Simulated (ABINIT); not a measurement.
Crystal: AlGaP2.

```xyz
4
Lattice="3.8655 0.0000 0.0000 0.0000 3.8655 0.0000 0.0000 0.0000 5.4556" Properties=species:S:1:pos:R:3 pbc="T T T"
Ga    0.0000    0.0000    0.0000
P     1.9327    0.0000    4.0896
P     0.0000    1.9327    1.3660
Al    1.9327    1.9327    2.7278
```

The cell comes from a database or a generator and needn't be the stable form of this composition.

Base run:

```yaml
Program: ABINIT 10.8.3 (patched build)
Functional: PBEsol
Potentials_or_basis: JTH PAW PBE v2.0
Cutoff: 544 eV
k_mesh: 7 × 7 × 5
Occupations: fermi-dirac, width 0.05 eV
Spin: no spin polarisation
```

Its results: band gap on the k mesh 1.50 eV, indirect (least direct gap 1.55 eV); pressure -0.2 GPa; largest force 0.061 eV/Å.

The run is repeated on the same cell with these changes: functional from PBEsol to LDA; potentials or basis from JTH PAW PBE v2.0 to JTH PAW LDA v2.0. What comes out?

Band gap on the k mesh 1.49 eV, indirect (least direct gap 1.55 eV); pressure -2.3 GPa; largest force 0.073 eV/Å.

Caveats: the PAW data sets were made with another functional, which shifts forces and pressure a little (some runs).

Wall-clock times with 4 atoms in the input: LDA band structure, 64 s; PBEsol band structure, 79 s. They ran on one thread of Arm Neoverse V2. Launch command: `abinit run.abi > log 2>&1`. This isn't a like-for-like benchmark. The hosts were shared with other jobs, which can slow a run.
